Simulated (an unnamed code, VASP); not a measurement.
## One calculation of CsH, two programs

```
Cs H
1.0
     3.74957    0.00000    0.00000
     0.00000    3.74957    0.00000
     0.00000    0.00000    3.74957
Cs H
1 1
Direct
  0.00000 0.00000 0.00000
  0.50000 0.50000 0.50000
```

Alike in both runs: task single point; functional PBE; k mesh 6 × 6 × 6; occupations gaussian, width 0.02 eV; no spin polarisation.

|  | VASP | unnamed code |
| --- | --- | --- |
| version | VASP 6.6.1 | unnamed code |
| potentials or method | VASP PAW PBE potentials, release 64 (Cs_sv, H) | scalar-relativistic, plane waves, PAW |
| plane-wave cutoff (eV) | 520 | 420 |
| valence electrons in the cell | 10 | 10 |

|  | VASP | unnamed code | unnamed code less VASP |
| --- | --- | --- | --- |
| gap on the k mesh at the Fermi level (eV) | 2.69 | 2.74 | +0.043 |
| least direct gap on the mesh (eV) | 2.69 | 2.74 | +0.043 |
| pressure (GPa) | 1.2 | 1.2 | -0.07 |

Caveats: spin-orbit coupling is left out, which moves the levels of the heavy elements. A k mesh can miss the band edges.

Time and hardware:

- unnamed code: 2.1 s of wall time on 1 thread (processor not recorded), started by `dft run input.yaml --threads 1 --pin off --max-ram 1331MiB --backend cpu --events-out ev --progress --plain --runs-dir out`.

Each run was timed once on a shared host, so it is rough. A time includes anything else that the run computed. The unnamed code was a development build.
